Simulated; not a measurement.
Calculated with an electronic-structure code: YMn2, relaxation

The command:

```bash
dft run input.yaml --threads 1 --pin off --max-ram 2560MiB --backend cpu --events-out ev --progress --plain --runs-dir out
```

input.yaml:

```yaml
crystal:
  lattice:
    - [0.0, 3.876261, 3.876261]
    - [3.876261, 0.0, 3.876261]
    - [3.876261, 3.876261, 0.0]
  atoms:
    - { symbol: Mn, position: [0.625, 0.625, 0.625] }
    - { symbol: Mn, position: [0.125, 0.625, 0.625] }
    - { symbol: Mn, position: [0.625, 0.625, 0.125] }
    - { symbol: Mn, position: [0.625, 0.125, 0.625] }
    - { symbol: "Y", position: [0.0, 0.0, 0.0] }
    - { symbol: "Y", position: [0.25, 0.25, 0.25] }
  symmetry: { tolerance: 0.0003 }
kpoints:
  mp_grid: { grid: [4, 4, 4], shift: [0, 0, 0] }
magnetization:
  spin_polarized: false
scf:
  occupations: { method: fermi_dirac }
  max_iter: 60
hamiltonian:
  pseudopotentials: { kind: paw }
  xc: pbe
basis:
  ecutwfc: "50 eV"
output:
  forces: true
  stress: true
  eigenvalues: true
relax:
  max_steps: 40
  cell: {}
```

Origin of the cell: a database entry, scaled a little.

The smearing width isn't typed, so it takes its default of 0.1 eV.

Output (shortened):

```
SCF iter   1: F=—  HF=-21543.769048 eV  Δρ=1.77e0  dr2=3.06e3
SCF iter   2: F=—  HF=-19216.219831 eV  Δρ=1.25e-1  dr2=3.22e1  defer=2
SCF iter   3: F=—  HF=-19199.352070 eV  Δρ=5.22e-2  dr2=3.32e0  defer=1
SCF iter   4: F=—  HF=-19197.914930 eV  Δρ=5.30e-3  dr2=4.73e-2  defer=1
SCF iter   5: F=—  HF=-19197.892470 eV  Δρ=1.80e-3  dr2=5.64e-3  defer=3
SCF iter   6: F=—  HF=-19197.888752 eV  Δρ=2.36e-4  dr2=1.15e-4  defer=2
SCF iter   7: F=—  HF=-19197.888693 eV  Δρ=3.53e-5  dr2=1.75e-6  defer=2
SCF iter   8: F=—  HF=-19197.894562 eV  Δρ=1.54e-5  dr2=2.33e-7
SCF iter   9: F=-19197.894562 eV  HF=-19197.894562 eV  Δρ=5.77e-6  dr2=3.10e-8
relax step   1: F+E_penalty+E_count = -19197.894562 eV  Δ(F+E_penalty+E_count) = +0.000e0 eV  max|allowed force component| = 5.397e-18 eV/Å  Δτ_max = 0.0000 Å  P = -4130.081 GPa  Ω = 116.485 Å³ […]
relax step   2: F+E_penalty+E_count = -19654.834949 eV  Δ(F+E_penalty+E_count) = -4.569e2 eV  max|allowed force component| = 2.930e-17 eV/Å  Δτ_max = 0.0000 Å  P = -4924.853 GPa  Ω = 100.266 Å³ […]
relax step   3: F+E_penalty+E_count = -20143.176800 eV  Δ(F+E_penalty+E_count) = -4.883e2 eV  max|allowed force component| = 2.621e-17 eV/Å  Δτ_max = 0.0000 Å  P = -5787.897 GPa  Ω = 85.627 Å³ […]
[… 7 lines left out …]
relax step  11: F+E_penalty+E_count = -22879.752549 eV  Δ(F+E_penalty+E_count) = -3.654e-2 eV  max|allowed force component| = 1.475e-17 eV/Å  Δτ_max = 0.0000 Å  P = +11.268 GPa  Ω = 20.456 Å³ […]
relax step  12: F+E_penalty+E_count = -22879.752916 eV  Δ(F+E_penalty+E_count) = -3.671e-4 eV  max|allowed force component| = 1.725e-17 eV/Å  Δτ_max = 0.0000 Å  P = -0.012 GPa  Ω = 20.467 Å³ […]
Error: n_bands = 50 exceeds the smallest per-k basis n_pw = 14 on this cell (volume 20.467 Å³); raise `basis.ecutwfc`, or lower `scf.n_extra_bands` until the run solves fewer than 14 bands, s […]
SCF 12 converged in 6 iterations: F = -22879.752916 eV  dr2 = 3.69e-12
Step failed. What follows is not a result of the run: it is the report of the last solve that finished, which converged after 6 SCF iterations.
Free energy (F): -22879.752916 eV
Harris-Foulkes:  -22879.752916 eV  (|F-HF|=0.00e0)
Internal energy: -22879.682068 eV  (E = F + TS)
E sigma→0 (E₀):  -22879.717492 eV
Entropy (-TS):   -0.070848 eV (-11.808 meV/atom)
[… 20 lines left out …]
  atom   4  Mn    -0.000000     0.000000     0.000000
  atom   5  Y     -0.000000     0.000000     0.000000
  atom   6  Y      0.000000    -0.000000    -0.000000
  max |Σ_I F_I| component: 4.05e-18 eV/Å
--- Stress (GPa, compression-positive) ---
       -0.012002       0.000000       0.000000
        0.000000      -0.012002      -0.000000
        0.000000      -0.000000      -0.012002
  P = ⅓ Tr σ = -0.0120 GPa (-0.120 kbar)
End of that report.
this run last wrote the structure of step 12 to <dir>
```

Task: What went wrong?

Result: It holds a cutoff far too low: `basis.ecutwfc` typed as "50 eV". No converged result was reached.

The run took 7.9 s on 1 thread of Intel(R) Xeon(R) Platinum 8488C (Sapphire Rapids), on a shared host, peak memory 0.43 GiB, from the program's own first density.
